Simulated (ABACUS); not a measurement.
Cu, 1 atom in the cell. It takes space group Fm-3m (No. 225, cubic). Conventional cell: a = 3.615 Å, b = 3.615 Å, c = 3.615 Å, α = 90.00°, β = 90.00°, γ = 90.00°. Cu (site symmetry m-3m) is surrounded by 12 Cu at 2.56 Å. 

```yaml
Program: ABACUS 3.10.1
Task: single point
Functional: LDA
Potentials_or_basis: PseudoDojo NC SR 0.4.1 LDA stringent
Cutoff: 1537 eV
Density_cutoff: 6150 eV
Basis: DZP LCAO (the cutoffs set its grid)
k_mesh: 12 × 12 × 12
Occupations: fermi-dirac, width 0.05 eV
Spin: no spin polarisation
Orbital_files: Cu Cu_confined-atom_7au_3s2p2d1f.orb
Radial_cutoff_of_the_potentials_pseudo_rcut: 10 bohr
SCF_threshold_on_the_density: 1e-07
Max_SCF_steps: 100
Eigensolver: scalapack_gvx
Mixing: broyden
Mixing_share: 0.7
Symmetry_key: 1
```

Potentials or basis: PseudoDojo NC SR 0.4.1 LDA stringent, DZP LCAO (the cutoffs set its grid).

Command:

```console
$ OMP_NUM_THREADS=1 python run_abacus.py > log
```

Hardware: 4 MPI ranks on Intel(R) Xeon(R) Platinum 8259CL CPU @ 2.50GHz (Skylake/Cascade Lake), with other jobs on the host.

Question: Estimate the wall time of this run.

Answer: Wall time 9.5 s on 4 MPI ranks on Intel(R) Xeon(R) Platinum 8259CL CPU @ 2.50GHz (Skylake/Cascade Lake), with other jobs on the host, peak memory 0.4 GiB a rank. Counts: scf iterations 8, k points 72, bands 20, basis 26, ranks 4.
